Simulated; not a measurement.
## MgH8C2S2N2O4 — ¹⁷O NMR of the central transition

Cell: a computed structure from the Materials Project (it need not be an observed phase).

Space group P2_1/c (No. 14); a = 7.9792, b = 9.0925, c = 7.5930 Å, β = 115.31°.

```
site  Wyckoff  site symmetry       x       y       z
  Mg       2a             -1  0.0000  0.0000  0.0000
  H3       4e              1  0.7538  0.9424  0.1554
  H5       4e              1  0.7915  0.5375  0.1075
  H8       4e              1  0.3252  0.1205  0.0549
  H9       4e              1  0.1241  0.1942  0.3200
   C       4e              1  0.2690  0.7092  0.1408
   S       4e              1  0.3965  0.5606  0.1892
   N       4e              1  0.1765  0.8161  0.1028
 O31       4e              1  0.7918  0.6138  0.5659
 O32       4e              1  0.8848  0.5904  0.2204
```

One atom of each set is listed.

Computed with an electronic-structure code: DFT, PBE, plane waves and PAW, scalar-relativistic, 420 eV cutoff, Γ-centred 4×3×4 k-points, Fermi–Dirac smearing 0.02 eV.

¹⁷O has I = 5/2 and Q = -25.58 mb (Pyykkö 2018); at 14.1 T its Larmor frequency is ν₀ = 81.4 MHz. Only the quadrupole interaction is simulated: positions count from each site's isotropic chemical shift, and J coupling is left out, as are shift anisotropy and dipolar coupling, which fast spinning averages.

Simulated pattern of one O site (fast magic-angle spinning, Gaussian broadening 0.5 kHz):

| offset (kHz) | height |
| --- | --- |
| -17.74 | 0 |
| -16.94 | 4 |
| -16.14 | 8 |
| -15.34 | 9 |
| -14.54 | 17 |
| -13.74 | 23 |
| -12.94 | 25 |
| -12.13 | 27 |
| -11.33 | 30 |
| -10.53 | 34 |
| -9.73 | 47 |
| -8.93 | 100 |
| -8.13 | 78 |
| -7.32 | 74 |
| -6.52 | 88 |
| -5.72 | 72 |
| -4.92 | 56 |
| -4.12 | 48 |
| -3.32 | 43 |
| -2.52 | 39 |
| -1.71 | 36 |
| -0.91 | 33 |
| -0.11 | 12 |
| 0.69 | 0 |

Q: Which |C_Q| and η does the pattern imply?

A: The pattern spans 16.7 kHz before broadening and its centre of gravity is at -7.26 kHz, which fixes P_Q; the places of the horns and steps fix η. That gives P_Q = 9.93 MHz, |C_Q| = 9.25 MHz and η = 0.68, the values that the calculation gives site O32 (2 H at 0.99 Å, 1 Mg at 2.09 Å). The other sites have |C_Q| = 8.06 MHz. The sign of C_Q can't be read from the pattern.

At O32 V_zz stands upright on the plane through its three neighbours (within 7°).

The largest force is 0.6 eV/Å, so the atoms aren't at the calculated equilibrium and relaxing them would move these values.

Time and hardware: a run of the calculation behind this (38 atoms in its input) took 77 s on one thread of AMD EPYC 9R14 (Zen 4). The command was `dft run input.yaml --threads 1 --pin off --max-ram 2560MiB --backend cpu --events-out ev --progress --plain --runs-dir out`. The host was shared with other jobs. The program was a development build.
